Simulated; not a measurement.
Wanted: the native input for a run.

- Task: band structure
- Functional: PBE
- Potentials or basis: built-in PAW
- Cutoff: 420 eV (not typed: the program's choice for these potentials)
- k mesh: 7 × 7 × 6
- Occupations: fermi-dirac, width 0.05 eV
- Spin: spin-orbit coupling, no magnetisation
- Path: [["G", "X", "M", "G", "Z", "R", "A", "Z"], ["X", "R"], ["M", "A"]]
- Points for each segment of the path: 14

The system is NbRu.

```xyz
2
Lattice="3.0000 0.0000 0.0000 0.0000 3.0000 0.0000 0.0000 0.0000 3.3800" Properties=species:S:1:pos:R:3 pbc="T T T"
Ru    1.5000    1.5000    1.6900
Nb    0.0000    0.0000    0.0000
```

The input as run:

input.yaml

```yaml
crystal:
  lattice:
    - [3.0, 0.0, 0.0]
    - [0.0, 3.0, 0.0]
    - [0.0, 0.0, 3.38]
  atoms:
    - { symbol: Ru, position: [0.5, 0.5, 0.5] }
    - { symbol: Nb, position: [0.0, 0.0, 0.0] }
hamiltonian:
  xc: pbe
  pseudopotentials: { kind: paw_fr }
magnetization:
  noncollinear: true
  spin_orbit: true
kpoints:
  mp_grid: { grid: [7, 7, 6] }
  band_path:
    path:
      - [[0.0, 0.0, 0.0], [0.0, 0.5, 0.0], [0.5, 0.5, 0.0], [0.0, 0.0, 0.0], [0.0, 0.0, 0.5], [0.0, 0.5, 0.5], [0.5, 0.5, 0.5], [0.0, 0.0, 0.5]]
      - [[0.0, 0.5, 0.0], [0.0, 0.5, 0.5]]
      - [[0.5, 0.5, 0.0], [0.5, 0.5, 0.5]]
    npoints: 14
scf:
  occupations: { method: fermi_dirac, width: 0.05 }
  n_extra_bands: 6
output:
  forces: true
  stress: true
  eigenvalues: true
  fatbands: false
```

Potentials or basis: built-in PAW.

Command:

```console
$ dft run input.yaml --threads 2 --pin off --max-ram 5632MiB --backend cpu --events-out ev --progress --plain --runs-dir out
```

Results of the run:

```json
{
  "Pressure": "13.1 GPa",
  "Band gap on the k mesh": "none (metal or under the smearing width)"
}
```

It took 19 s on 2 threads of Intel(R) Xeon(R) Processor @ 2.50GHz (Skylake/Cascade Lake), with other jobs on the host, peak memory 0.48 GiB.
